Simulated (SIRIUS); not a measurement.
Crystal: PtS.

```xyz
4
Lattice="3.4945 0.0000 0.0000 0.0000 3.4945 0.0000 0.0000 0.0000 6.1163" Properties=species:S:1:pos:R:3 pbc="T T T"
Pt    0.0000    1.7472    0.0000
Pt    1.7472    0.0000    3.0581
S     0.0000    0.0000    1.5291
S     0.0000    0.0000    4.5872
```

The cell comes from a database or a generator and needn't be the stable form of this composition.

```yaml
Program: SIRIUS 7.12.0
Task: single point
Functional: PBEsol
Potentials_or_basis: PseudoDojo 0.4.1 PBEsol standard (scalar relativistic)
Cutoff: 1152 eV
Density_cutoff: 4606 eV
k_mesh: 8 × 8 × 5
Occupations: fermi-dirac, width 0.05 eV
Spin: no spin polarisation
```

On this cell: pressure -3.2 GPa; largest force under 0.003 eV/Å; band gap on the k mesh 0.42 eV.

The same run follows on a disturbed copy (atoms moved at random, drawn with an rms of 0.05 Å):

```
Pt S
1.0
     3.49446    0.00000    0.00000
     0.00000    3.49446    0.00000
     0.00000    0.00000    6.11629
Pt S
2 2
Cartesian
  0.1123 1.7994 0.0213
  1.7274 0.0286 3.0617
  0.0041 -0.0568 1.5447
  -0.0660 -0.0155 4.6004
```

What changes?

The energy moves by +50.5 meV/atom; pressure -2.6 GPa; largest force 2.081 eV/Å; band gap on the k mesh 0.40 eV.

Forces on the atoms (eV/Å):
```
Pt  -1.032 -1.788 -0.262
Pt  -0.566 -0.692  0.160
S    0.399  1.490  0.092
S    1.199  0.990  0.010
```

Stress tensor (GPa, compression positive):
```
-2.70 -0.44  2.17
-0.44 -2.08  1.41
 2.17  1.41 -3.16
```

Caveats: spin-orbit coupling is left out, which moves the levels of the heavy elements; an odd mesh through Γ misses points on the zone boundary, where band edges often lie.

Of two timed runs behind this (PBEsol single point; inputs of 4 atoms), the shorter needed 2.6 min of wall time and the longer 3.6 min, on 1 to 4 threads of Intel Xeon 6975P-C (Granite Rapids). The hosts were shared with other jobs, which can slow a run.
